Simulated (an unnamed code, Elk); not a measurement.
Ca: levels with and without spin–orbit coupling

```xyz
1
Lattice="0.0000 2.7942 2.7942 2.7942 0.0000 2.7942 2.7942 2.7942 0.0000" Properties=species:S:1:pos:R:3 pbc="T T T"
Ca    0.0000    0.0000    0.0000
```

Structure: COD 9011033, as refined from experiment and not relaxed.

Levels of theory: DFT, PBE, all-electron APW+lo, Dirac cores, scalar-relativistic bands (Elk 11.2.3 with local patches); DFT, PBE, all-electron APW+lo, Dirac cores, scalar-relativistic bands with second-variational spin-orbit coupling (Elk 11.2.3 with local patches).

Settings: a Γ-centred 9×9×9 k mesh, Fermi–Dirac smearing of 0.0544 eV, R·Kmax = 8 on the mean sphere radius, lmax = 10, no spin polarisation; local orbitals for empty d or f shells were added to the species files; the unnamed code's LAPW agrees with Elk's plain run of this crystal in finding no gap (where the two part, Elk's levels and gaps are left out).

Levels between -6 and 4 eV, each run counted from its own valence-band top where it has a gap, else its Fermi level. Scalar levels are listed once for both spins; with the coupling every spinor state is counted. Levels near the edges of the range can cross them.

Problem. At Γ (0.000, 0.000, 0.000) the scalar-relativistic levels are -3.96, 2.29 (×3), 3.31 (×2). What are they with spin–orbit coupling?

Solution. -3.96 (×2), 2.28 (×4), 2.29 (×2), 3.31 (×4).

Problem. At X (0.500, 0.000, 0.500) the scalar-relativistic levels are -0.42, 0.59, 0.91, 3.96. What are they with spin–orbit coupling?

Solution. -0.42 (×2), 0.59 (×2), 0.91 (×2), 3.96 (×2).

Problem. At W (0.500, 0.250, 0.750) the scalar-relativistic levels are 0.22, 0.68 (×2), 2.47. What are they with spin–orbit coupling?

Solution. 0.22 (×2), 0.67 (×2), 0.69 (×2), 2.47 (×2).

Wall time: unnamed code, 1.4 s on one thread (processor not recorded). The unnamed code was a development build.
